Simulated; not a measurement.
# Equation of state of NbRu

```yaml
crystal:
  lattice:
    - [3.18649, 0.00000, 0.00000]
    - [0.00000, 3.18649, 0.00000]
    - [0.00000, 0.00000, 3.18649]
  atoms:
    - { symbol: Nb, position: [0.00000, 0.00000, 0.00000] }
    - { symbol: Ru, position: [0.50000, 0.50000, 0.50000] }
```

Structure from Materials Project entry mp-11516 (possibly hypothetical), not relaxed further.

Spin polarisation is left out, and whether a magnetic state lies lower isn't shown here.

Methods: DFT, PBEsol, all-electron LAPW, scalar-relativistic; DFT, PBEsol, PAW with the program's default frozen-core files, scalar-relativistic.

For LAPW: a Γ-centred 10×10×10 k mesh, Fermi–Dirac smearing of 0.03 eV, basis error target 1 meV/atom, no spin polarisation. PAW takes a cutoff of 420 eV at this cell (files made with PBE, cores remade for this functional). The runs share mesh, smearing and spin set-up. Plane-wave (PAW) pressures include the program's estimate of the Pulay term.

The cell above is scaled evenly, with fractional coordinates and shape held.

```
V/V(cell)  V (Å³/atom)  P, LAPW (GPa)  P, PAW (GPa)
   0.9500       15.368           1.81          1.83
   0.9750       15.773              ?             ?
   1.0000       16.177         -10.28        -10.25
   1.0250       16.582         -15.17        -15.15
   1.0500       16.986         -19.41        -19.39
```

(1) Fill in the row V/V(cell) = 0.9750.

(2) What do Birch–Murnaghan fits to the pressures give?

Answers

(1) P, LAPW (GPa) = -4.65, P, PAW (GPa) = -4.62.

(2) LAPW: V0 = 15.48 Å³/atom, B0 = 256 GPa, B0′ = 4.4; PAW: V0 = 15.48 Å³/atom, B0 = 255 GPa, B0′ = 4.4.

Cost: 10 timed runs behind this (inputs of 2 atoms) took 3.9 to 31 s of wall time each (median 18 s), on one thread of Arm Neoverse V1. Launch command: `dft run input.yaml --threads 1 --pin off --max-ram 2048MiB --backend cpu --events-out ev --progress --plain --runs-dir out`. The hosts were shared, so the times are rough. The program was a development build.
